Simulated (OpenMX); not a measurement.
# AlBW (Cmcm) in OpenMX: notebook, part 2 of 2

OpenMX 3.8.5.

## Step 3: Band structure, PBE, non-collinear spin, zero start, spin-orbit coupling

AlBW.dat reads:

```
System.CurrrentDirectory             ./
System.Name                          AlBW
DATA.PATH                            ./DFT_DATA13
level.of.stdout                      1
level.of.fileout                     0
Species.Number                       3
<Definition.of.Atomic.Species
  W   W7.0-s3p2d2f1          W_PBE13
  Al  Al7.0-s2p2d1           Al_PBE13
  B   B7.0-s2p2d1            B_PBE13
Definition.of.Atomic.Species>

Atoms.Number                         6
Atoms.SpeciesAndCoordinates.Unit     FRAC
<Atoms.SpeciesAndCoordinates
    1  W     0.9095817500    0.0904182500    0.2500000000   6.000  6.000     0.00    0.00    0.00    0.00  0  off
    2  W     0.0904182500    0.9095817500    0.7500000000   6.000  6.000     0.00    0.00    0.00    0.00  0  off
    3  Al    0.3001384700    0.6998615300    0.7500000000   1.500  1.500     0.00    0.00    0.00    0.00  0  off
    4  Al    0.6998615300    0.3001384700    0.2500000000   1.500  1.500     0.00    0.00    0.00    0.00  0  off
    5  B     0.4654847100    0.5345152900    0.7500000000   1.500  1.500     0.00    0.00    0.00    0.00  0  off
    6  B     0.5345152900    0.4654847100    0.2500000000   1.500  1.500     0.00    0.00    0.00    0.00  0  off
Atoms.SpeciesAndCoordinates>

Atoms.UnitVectors.Unit               Ang
<Atoms.UnitVectors
     1.6029803700   -6.9586997800    0.0000000000
     1.6029803700    6.9586997800    0.0000000000
     0.0000000000    0.0000000000    3.1044452500
Atoms.UnitVectors>

scf.XcType                           GGA-PBE
scf.SpinPolarization                 nc
scf.SpinOrbit.Coupling               on
scf.ElectronicTemperature            580.226
scf.energycutoff                     400.0
scf.maxIter                          100
scf.EigenvalueSolver                 band
scf.Kgrid                            7 7 7
scf.Mixing.Type                      rmm-diisk
scf.Init.Mixing.Weight               0.05
scf.Min.Mixing.Weight                0.001
scf.Max.Mixing.Weight                0.3
scf.Mixing.History                   25
scf.Mixing.StartPulay                8
scf.criterion                        1.0e-7
MD.Type                              nomd
Band.dispersion                      on
Band.Nkpath                          12
<Band.kpath
   13   0.000000  0.000000  0.000000    0.263266  0.263266  0.000000  G X
    4   0.263266  0.263266  0.000000    0.000000  0.500000  0.000000  X S
   13   0.000000  0.500000  0.000000    0.000000  0.500000  0.500000  S R
    4   0.000000  0.500000  0.500000    0.263266  0.263266  0.500000  R A
   13   0.263266  0.263266  0.500000    0.000000  0.000000  0.500000  A Z
   13   0.000000  0.000000  0.500000    0.000000  0.000000  0.000000  Z G
    6   0.000000  0.000000  0.000000   -0.500000  0.500000  0.000000  G Y
   12  -0.500000  0.500000  0.000000   -0.263266  0.736734  0.000000  Y X1
   13  -0.263266  0.736734  0.000000   -0.263266  0.736734  0.500000  X1 A1
   12  -0.263266  0.736734  0.500000   -0.500000  0.500000  0.500000  A1 T
   13  -0.500000  0.500000  0.500000   -0.500000  0.500000  0.000000  T Y
    6   0.000000  0.000000  0.500000   -0.500000  0.500000  0.500000  Z T
Band.kpath>
```

Potentials or basis: OpenMX 2013 PBE set, W7.0-s3p2d2f1, Al7.0-s2p2d1, B7.0-s2p2d1, grid cutoff 400 Ry.

Launch:

```
$ openmx AlBW.dat -nt 1 > AlBW.std
```

AlBW.out:

```text
Required cutoff energy (Ryd) for 3D-grids = 400.0000
      Used cutoff energy (Ryd) for 3D-grids = 366.9826, 366.9826, 371.6542
  Num. of grids of a-, b-, and c-axes = 36, 36, 36

  Num.Grid1.    36
  Num.Grid2.    36
  Num.Grid3.    36

  Cell_Volume =    467.376435590636 (Bohr^3)
  GridVol     =      0.010017499048 (Bohr^3)
  Cell vectors (bohr) of the grid cell (gtv)
    gtv_a =  0.084144268455, -0.365278772805,  0.000000000000
    gtv_b =  0.084144268455,  0.365278772805,  0.000000000000
    gtv_c =  0.000000000000,  0.000000000000,  0.162959746362
    |gtv_a| =  0.374845087704
    |gtv_b| =  0.374845087704
    |gtv_c| =  0.162959746362

***********************************************************

***********************************************************
                  SCF history at MD= 1
***********************************************************

   SCF=   1  NormRD=  1.000000000000  Uele= -29.571181117613
   SCF=   2  NormRD=  1.272172509208  Uele= -29.565544790280
   SCF=   3  NormRD=  1.214581753806  Uele= -29.573865325557
   SCF=   4  NormRD=  0.649063821391  Uele= -29.674865392768
   SCF=   5  NormRD=  0.363005254110  Uele= -29.789969505381
   SCF=   6  NormRD=  0.246612226955  Uele= -29.804320297581
   SCF=   7  NormRD=  0.170503204204  Uele= -29.808572626140
   SCF=   8  NormRD=  0.068496395548  Uele= -29.811252286675
   SCF=   9  NormRD=  0.003115243864  Uele= -29.818844088093
   SCF=  10  NormRD=  0.002127051107  Uele= -29.816306166090
   SCF=  11  NormRD=  0.004103114702  Uele= -29.821896687922
   SCF=  12  NormRD=  0.000182600314  Uele= -29.817953721426
   SCF=  13  NormRD=  0.000157252961  Uele= -29.818153123476
   SCF=  14  NormRD=  0.000012907460  Uele= -29.818095170057
   SCF=  15  NormRD=  0.000001760850  Uele= -29.818097076918
   SCF=  16  NormRD=  0.000000349549  Uele= -29.818096516371
   SCF=  17  NormRD=  0.000000139129  Uele= -29.818096784814
   SCF=  18  NormRD=  0.000000090523  Uele= -29.818096786394

***********************************************************
[... 541 lines left out ...]
  pz          1    0.000000004           90.0000    0.0142
   sum over m      0.000000008           89.9791    0.0139
  d3z^2-r^2   0    0.000000055           90.0000  180.0005
  dx^2-y^2    0    0.000000133           90.0012  180.0005
  dxy         0    0.000000260           90.0006  180.0003
  dxz         0    0.000000269           90.0002  180.0004
  dyz         0    0.000000181           90.0002  180.0004
   sum over m      0.000000897           90.0005  180.0004
  d3z^2-r^2   1    0.000000005           90.0000  179.9997
  dx^2-y^2    1    0.000000013           89.9998    0.0000
  dxy         1    0.000000005           90.0004    0.0002
  dxz         1    0.000000014           89.9998    0.0004
  dyz         1    0.000000001           90.0006    0.0009
   sum over m      0.000000027           89.9999    0.0003
  f5z^2-3r^2  0    0.000000019           90.0000  179.9998
  f5xz^2-xr^2 0    0.000000008           89.9998    0.0013
  f5yz^2-yr^2 0    0.000000032           90.0000  180.0001
  fzx^2-zy^2  0    0.000000020           90.0001  179.9994
  fxyz        0    0.000000014           90.0001   -0.0003
  fx^3-3*xy^2 0    0.000000006           89.9980    0.0010
  f3yx^2-y^3  0    0.000000007           89.9983  180.0002
   sum over m      0.000000050           89.9995  179.9996

    3   Al         Orbital Moment(muB)    Angles (Deg)
            multiple
  s           0    0.000000000           90.0000    0.0000
   sum over m      0.000000000           90.0000    0.0000
  s           1    0.000000000           90.0000    0.0000
   sum over m      0.000000000           90.0000    0.0000
  px          0    0.000000000          166.4441  270.0000
  py          0    0.000000010           90.0007   -0.0000
  pz          0    0.000000010           90.0000   -0.0002
   sum over m      0.000000020           90.0007   -0.0002
  px          1    0.000000000           72.8809  270.0000
  py          1    0.000000002           89.9996   -0.0000
  pz          1    0.000000002           90.0000   -0.0013
   sum over m      0.000000003           89.9996   -0.0013
  d3z^2-r^2   0    0.000000002           90.0000   -0.0000
[... 55 lines left out ...]
  py          0    0.000000003           89.9841  180.0000
  pz          0    0.000000003           90.0000  179.9891
   sum over m      0.000000005           89.9841  179.9891
  px          1    0.000000000           52.9311   90.0000
  py          1    0.000000002           89.9928  180.0000
  pz          1    0.000000002           90.0000  179.9905
   sum over m      0.000000004           89.9928  179.9905
  d3z^2-r^2   0    0.000000003           90.0000    0.0027
  dx^2-y^2    0    0.000000000           89.9727  179.9959
  dxy         0    0.000000001           89.9855  179.9989
  dxz         0    0.000000001           89.9960  179.9874
  dyz         0    0.000000003           89.9988    0.0003
   sum over m      0.000000004           89.9921    0.0059

***********************************************************
       xyz-coordinates (Ang) and forces (Hartree/Bohr)
***********************************************************

<coordinates.forces
  6
    1     W     1.60298  -5.70031   0.77611  -0.000000000026 -0.000066281700 -0.000000000000
    2     W     1.60298   5.70031   2.32833  -0.000000000026  0.000066284148  0.000000000000
    3    Al     1.60298   2.78155   2.32833   0.000000000041 -0.001473146639  0.000000000000
    4    Al     1.60298  -2.78155   0.77611   0.000000000041  0.001473148634  0.000000000000
    5     B     1.60298   0.48036   2.32833  -0.000000000013  0.001192544830 -0.000000000001
    6     B     1.60298  -0.48036   0.77611  -0.000000000013 -0.001192545180  0.000000000001
coordinates.forces>

***********************************************************
       Fractional coordinates of the final structure
***********************************************************

     1      W     0.90958175000000   0.09041825000000   0.25000000000000
     2      W     0.09041825000000   0.90958175000000   0.75000000000000
     3     Al     0.30013847000000   0.69986153000000   0.75000000000000
     4     Al     0.69986153000000   0.30013847000000   0.25000000000000
     5      B     0.46548471000000   0.53451529000000   0.75000000000000
     6      B     0.53451529000000   0.46548471000000   0.25000000000000
```

Results:

| Property | Result |
| --- | --- |
| Free energy | -3237.4774 eV |
| Largest force | 0.076 eV/Å |
| Band gap along the path | none (metal or under the smearing width) |
| Net moment | 0.00 μB per cell |

Forces in eV/Å, atoms in the order of the input:
```
W    0.000 -0.003  0.000
W    0.000  0.003  0.000
Al   0.000 -0.076  0.000
Al   0.000  0.076  0.000
B    0.000  0.061  0.000
B    0.000 -0.061  0.000
```

Levels at the corners of the path, in eV from the Fermi level:
```tsv
point	band 34	band 35	band 36	band 37	band 38	band 39
Γ	0.05	0.29	0.29	1.01	1.01	1.09
X	-1.77	-1.04	-1.04	1.04	1.04	1.30
S	-1.76	-1.05	-1.05	1.01	1.01	1.32
R	-2.06	-2.06	-2.06	2.18	2.18	2.18
A	-2.20	-1.98	-1.98	2.25	2.25	2.30
Z	-0.11	-0.11	-0.11	0.28	0.28	0.28
Γ	0.05	0.29	0.29	1.01	1.01	1.09
Y	0.18	0.35	0.35	0.60	0.60	0.70
X1	-1.77	-1.04	-1.04	1.04	1.04	1.30
A1	-2.20	-1.98	-1.98	2.25	2.25	2.30
T	-0.32	-0.32	-0.32	0.19	0.19	0.19
Y|Z	0.18	0.35	0.35	0.60	0.60	0.70
T	-0.32	-0.32	-0.32	0.19	0.19	0.19
```

Caveat: total energies with and without spin-orbit coupling shouldn't be compared in this program; the basis of atomic orbitals isn't converged, which shifts pressures, moduli and gaps.
